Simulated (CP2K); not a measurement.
## AlIr in CP2K: the effect of functional

AlIr:

```
CELL_PARAMETERS angstrom
2.99455 0.00000 0.00000
0.00000 2.99455 0.00000
0.00000 0.00000 2.99455
ATOMIC_POSITIONS crystal
Ir 0.50000 0.50000 0.50000
Al 0.00000 0.00000 0.00000
```

The cell comes from a database or a generator and needn't be the stable form of this composition.

Alike in all runs:

* Program: CP2K 2026.2
* Task: band structure
* Potentials or basis: POTENTIAL_UZH Ir GTH-PBE-q17, Al GTH-PBE-q3; TZVP-MOLOPT-PBE-GTH basis
* Density cutoff: 9184 eV
* k mesh: 9 × 9 × 9
* Occupations: fermi-dirac, width 0.05 eV
* Spin: no spin polarisation

```tsv
functional	pressure (GPa)
LDA	-1.6
PBEsol	0.3
revPBE	5.6
AM05	-0.6
BLYP	?
HLE17	-17.3
```

**Question.** What does the run with functional BLYP give?

**Answer.** Pressure 11.1 GPa.

Caveats: the potentials were made for another functional, which shifts forces and pressure; the basis of atomic orbitals isn't converged, which shifts pressures, moduli and gaps; the potentials were made for a functional far from this one (some runs).

Runs at the PBE level aren't shown here.

Wall time of the runs with 2 atoms in the input: LDA band structure, 55 s; PBEsol band structure, 60 s; revPBE band structure, 61 s; AM05 band structure, 61 s; BLYP band structure, 69 s; HLE17 band structure, 2.6 min. They ran on one thread of Arm Neoverse V1. Each time covers all that its run computed. The hosts were shared with other jobs, which can slow a run.
